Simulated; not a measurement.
This script for a single point of LaF₃, space group I4/mmm with the Python package of the program (0.2.0) holds a mistake.

The script reads `laf3.vasp`:
```text
LaF3
1.0
  -1.88450000    1.88450000    3.28800000
   1.88450000   -1.88450000    3.28800000
   1.88450000    1.88450000   -3.28800000
La F
1 3
Direct
   0.00000000    0.00000000    0.00000000
   0.25000000    0.75000000    0.50000000
   0.75000000    0.25000000    0.50000000
   0.50000000    0.50000000    0.00000000
```

`scf_laf3.py`
```python
"""Ground state of LaF3 at the given structure."""

from pathlib import Path
import warnings

import dft
from ase.io import read
import matplotlib.pyplot as plt
import numpy as np

warnings.simplefilter("ignore", dft.DeckWarning)

atoms = read("laf3.vasp", format="vasp")
system = dft.Crystal.from_ase(atoms)

# functional, basis and sampling
model = (
    system.calculation()
    .pseudopotentials("paw")
    .functional("pbesol")
    .basis(450)
    .occupations("fixed")
    .k_points(6, center="gamma")
    .stress()
    .density()
    .potential()
    .electron_localization_function()
    .output_files(volumetric_format="npy")
    .density_of_states(energy_step=0.05, method="tetrahedron")
    .band_table()
)
def show(event):
    row = event["data"]
    if event["event"] == "scf_iter" and row.get("free_energy_ev") is not None:
        print(f"  iteration {row['iter']:3d}  F = {row['free_energy_ev']:.6f} eV  residual {row['dr2_ev']:.2e}")


outcome = model.session().plan().execute(on_event=show)
data = outcome.report

energy = data["free_energy_ev"]
print("LaF3: {:.6f} eV = {:.6f} Ry = {:.6f} Ha".format(energy, energy / 13.605693, energy / 27.211386))
print("Fermi level {:.4f} eV, {} k-points, {} symmetry operations".format(data["fermi_energy_ev"], data["n_kpoints"], data["n_symmetry_ops"]))

# the stress is positive in compression
stress = np.array(data["stress_gpa"])
print(f"pressure {np.trace(stress) / 3:.3f} GPa")
print(np.round(stress, 3) + 0.0)

folder = Path(outcome.write_results("fields"))
for name in sorted(p.name for p in folder.glob("*.npy")):
    field = np.load(folder / name)
    print(f"{name:16s} {str(field.shape):16s} min {field.min():10.4f}  mean {field.mean():10.4f}  max {field.max():10.4f}")

dos = outcome.density_of_states()
energy = np.asarray(dos.energies_ev) - dos.fermi_ev
fig, ax = plt.subplots(figsize=(5, 3.2))
for spin, channel in enumerate(dos.channels):
    ax.plot(energy, (-1) ** spin * np.asarray(channel.g_bin_mean_per_ev), lw=1)
ax.axvline(0, color="k", ls=":")
ax.set(xlim=(-10, 6), xlabel="E - E_F (eV)", ylabel="states/eV", title="LaF3")
fig.tight_layout()
fig.savefig("dos.png", dpi=100)
print("states below E_F:", round(float(np.interp(0.0, energy, dos.spin_summed_integrated)), 3))

gap = None if "band_edges_ev" not in data else data["band_edges_ev"][1] - data["band_edges_ev"][0]
print("gap on the k mesh:", "none reported" if gap is None else f"{gap:.3f} eV")

print("band  energy (eV)  occupation, at k =", data["kpoints_frac"][0])
for band, (e, occ) in enumerate(zip(data["eigenvalues_ev"][0], data["occupations"][0]), start=1):
    print(f"{band:4d} {e:12.4f} {occ:9.4f}")
```

Output of `python scf_laf3.py`:
```text
Traceback (most recent call last):
  File "scf_laf3.py", line 23, in <module>
    .k_points(6, center="gamma")
     ^^^^^^^^
AttributeError: 'Calculation' object has no attribute 'k_points'. Did you mean: 'kpoints'?
```

What is wrong, and how is it mended?

The fault: the chain has no step of that name. Mended:

```diff
--- before
+++ after
@@ -22,3 +22,3 @@
     .occupations("fixed")
-    .k_points(6, center="gamma")
+    .kpoints(6, center="gamma")
     .stress()
```

The mended script runs so:

```console
$ python scf_laf3.py
  iteration   7  F = -8570.304157 eV  residual 1.22e-08
LaF3: -8570.304157 eV = -629.905743 Ry = -314.952871 Ha
Fermi level 8.8954 eV, 30 k-points, 16 symmetry operations
pressure 4.169 GPa
[[4.288 0.    0.   ]
 [0.    4.288 0.   ]
 [0.    0.    3.931]]
elf.npy          (30, 30, 30)     min     0.0012  mean     0.3438  max     0.8646
rho.npy          (30, 30, 30)     min     0.0528  mean     0.6851  max    14.0105
v_es.npy         (30, 30, 30)     min   -36.7647  mean     5.5046  max    16.3648
v_tot.npy        (30, 30, 30)     min   -61.6478  mean    -6.0272  max     9.4821
states below E_F: 31.999
gap on the k mesh: 5.365 eV
band  energy (eV)  occupation, at k = [0.0, 0.0, 0.0]
   1     -20.4851    2.0000
   2     -12.1305    2.0000
   3     -11.5426    2.0000
   4     -10.4298    2.0000
   5      -3.8931    2.0000
   6      -3.6614    2.0000
   7      -3.6614    2.0000
   8       5.0427    2.0000
   9       5.0427    2.0000
  10       5.2394    2.0000
  11       5.9710    2.0000
  12       6.5891    2.0000
  13       6.5891    2.0000
  14       8.5734    2.0000
  15       8.5734    2.0000
  16       8.8686    2.0000
  17      14.6179    0.0000
  18      14.6592    0.0000
  19      14.6822    0.0000
  20      14.6822    0.0000
```

Total energies depend on the potentials; only differences at equal settings carry meaning. A total without «per atom» is that of the cell as typed. Semilocal gaps usually lie well under measured ones. The count of states below the Fermi level is interpolated on the energy grid. With fixed filling the reported Fermi level is the top filled level among the k-points of the SCF. The zero of the levels is a convention of the potentials, so an absolute Fermi energy is no work function. Pressure is positive in compression. Semilocal functionals put the empty 4f levels of La too low, which can move the conduction edge. The crystal has a gap of about 5.36 eV on the mesh; bins of finite width blur the band edges. The fields are valence quantities on the plane-wave grid; their values near the nuclei depend on the potentials. The starting cell is as deposited in a crystallographic database; the results hold for this polymorph, which needn't be the stable one. Gaps and levels are Kohn-Sham values on a finite set of k-points, without spin-orbit coupling. The computed bands are complete only to about 5.7 eV above the Fermi level; beyond that the density of states is undercounted. Cost: roughly 2.4 core-seconds.

(Lines on the test bed's own set-up are left out of the output.)
